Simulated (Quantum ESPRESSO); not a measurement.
GdTe:

```xyz
2
Lattice="0.0000 3.1129 3.1129 3.1129 0.0000 3.1129 3.1129 3.1129 0.0000" Properties=species:S:1:pos:R:3 pbc="T T T"
Gd    0.0000    0.0000    0.0000
Te    3.1129    3.1129    3.1129
```

The cell comes from a database or a generator and needn't be the stable form of this composition.

| Quantity | Value |
| --- | --- |
| Program | Quantum ESPRESSO 7.5 |
| Task | single point |
| Functional | PBE |
| Potentials or basis | SSSP 1.3 efficiency PBE |
| Cutoff | 748 eV |
| Density cutoff | 5987 eV |
| k mesh | 7 × 7 × 7 |
| Occupations | fermi-dirac, width 0.05 eV |
| Spin | collinear spin, ferromagnetic start |
| Starting moments | [7.0, 0.0] μB |

On this cell: pressure 0.7 GPa; largest force zero by symmetry; net moment 6.83 μB per cell; site moments Gd +6.81; Te -0.03 μB; band gap on the k mesh none (metal or under the smearing width).

The same run follows on a disturbed copy (atoms moved at random, drawn with an rms of 0.05 Å):

```
Gd Te
1.0
     0.00000    3.11293    3.11293
     3.11293    0.00000    3.11293
     3.11293    3.11293    0.00000
Gd Te
1 1
Direct
  0.00421 0.99807 0.99584
  0.49249 0.49843 0.49763
```

**Question.** What does the disturbed cell give?

**Answer.** The energy (extrapolated to zero smearing) moves by +3.2 meV/atom; pressure 0.8 GPa; largest force 0.270 eV/Å; net moment 6.83 μB per cell; site moments Gd +6.80; Te -0.03 μB; band gap on the k mesh none (metal or under the smearing width).

Forces in eV/Å, atoms in the order of the input:
```
Gd   0.038 -0.176 -0.201
Te  -0.038  0.176  0.201
```

Stress tensor (GPa, compression positive):
```
 0.71  0.00  0.00
 0.00  0.79 -0.02
 0.00 -0.02  0.81
```

Caveats: spin-orbit coupling is left out, which moves the levels of the heavy elements; a cell with one magnetic atom can't hold antiferromagnetic order, which such compounds often take; without U or exact exchange the f levels are misplaced, which can shift volumes.

Cost: of two timed runs behind this (PBE single point; inputs of 2 atoms), the shorter took 3 min of wall time and the longer 9.4 min, on one thread of Arm Neoverse V2. Launch command of the longer: `OMP_NUM_THREADS=1 pw.x -in pw.in > pw.out`. The hosts were shared with other jobs.
